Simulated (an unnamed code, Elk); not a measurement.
# LiGa: levels with and without spin–orbit coupling

```
Li Ga
1.0
     0.00000    3.08450    3.08450
     3.08450    0.00000    3.08450
     3.08450    3.08450    0.00000
Li Ga
2 2
Direct
  0.00000 0.00000 0.00000
  0.25000 0.25000 0.25000
  0.50000 0.50000 0.50000
  0.75000 0.75000 0.75000
```

Atom numbers follow the list: Li1, Li2, Ga3, Ga4.

Conventional cell: a = 6.169 Å, b = 6.169 Å, c = 6.169 Å, α = 90.00°, β = 90.00°, γ = 90.00°. Around Li (atom 1) lie 4 Ga at 2.67 Å and 4 Li at 2.67 Å. Ga (atom 3) has 4 Li at 2.67 Å and 4 Ga at 2.67 Å as nearest neighbours.

The cell is COD entry 1540165, as deposited and not checked against the literature; nothing was relaxed.

Methods: DFT, PBE, all-electron APW+lo, Dirac cores, scalar-relativistic bands (Elk 11.2.3 with local patches); DFT, PBE, all-electron APW+lo, Dirac cores, scalar-relativistic bands with second-variational spin-orbit coupling (Elk 11.2.3 with local patches).

Sampling and basis: a Γ-centred 8×8×8 k mesh, Fermi–Dirac smearing of 0.0544 eV, R·Kmax = 8 on the mean sphere radius, lmax = 10, no spin polarisation; the unnamed code's LAPW agrees with Elk's plain run of this crystal in finding no gap (where the two part, Elk's levels and gaps are left out).

Levels between -6 and 4 eV, each run counted from its own valence-band top where it has a gap, else its Fermi level. Scalar levels are listed once for both spins; with the coupling every spinor state is counted. Levels near the edges of the range can cross them.

Problem. At Γ (0.000, 0.000, 0.000) the scalar-relativistic levels are 0.49 (×3), 0.66, 1.02 (×3). What are they with spin–orbit coupling?

Solution. 0.37 (×2), 0.55 (×4), 0.66 (×2), 0.95 (×2), 1.05 (×4).

Wall-clock times with 4 atoms in the input: unnamed code, 55 s on one thread of Arm Neoverse V1. The times give a sense of scale. The hosts were shared with other jobs. The unnamed code was a development build.
